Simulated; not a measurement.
## O-17 fingerprints of the forms of Na₄Al₃Si₃ClO₁₂

The numbers come from a DFT calculation (r2SCAN, plane waves and PAW, scalar-relativistic, 500 eV cutoff). Q(O-17) = -25.58 mb, I = 5/2. The cells come from the Materials Project (computed, not necessarily observed phases), with the atoms as given. Calculated pressures reach 3 GPa in size and forces 0.4 eV/Å in them. Spin–orbit coupling is left out.

Problem. Rank the structures by their largest O-17 |C_Q|, smallest first.
A. C2, 23 atoms in the cell run; O sites: (1) 2 Al at 1.72–1.73 Å, angle 136°; also 1 Na at 2.28 Å. (2) 1 Si at 1.63 Å, 1 Al at 1.77 Å, angle 139°; also 2 Na at 2.39–3.10 Å. (3) 2 Si at 1.66–1.68 Å, angle 141°; also 2 Na at 2.48–3.15 Å. (4) 1 Si at 1.63 Å, 1 Al at 1.79 Å, angle 141°; also 2 Na at 2.49–3.05 Å. (5) 1 Si at 1.63 Å, 1 Al at 1.77 Å, angle 138°; also 2 Na at 2.36–3.13 Å. (6) 1 Si at 1.62 Å, 1 Al at 1.77 Å, angle 136°; also 2 Na at 2.30–3.16 Å.
B. P-43n, 46 atoms in the cell run; O site: 1 Si at 1.62 Å, 1 Al at 1.74 Å, angle 137°; also 2 Na at 2.33–3.10 Å

Solution. B (3.63 MHz), A (5.47 MHz).

Time and hardware: of two timed runs behind this (inputs of 23 to 46 atoms), the shorter took 3.2 min of wall time and the longer 3.8 min, on one thread of Arm Neoverse V1. The hosts were shared, and the program was a development build.
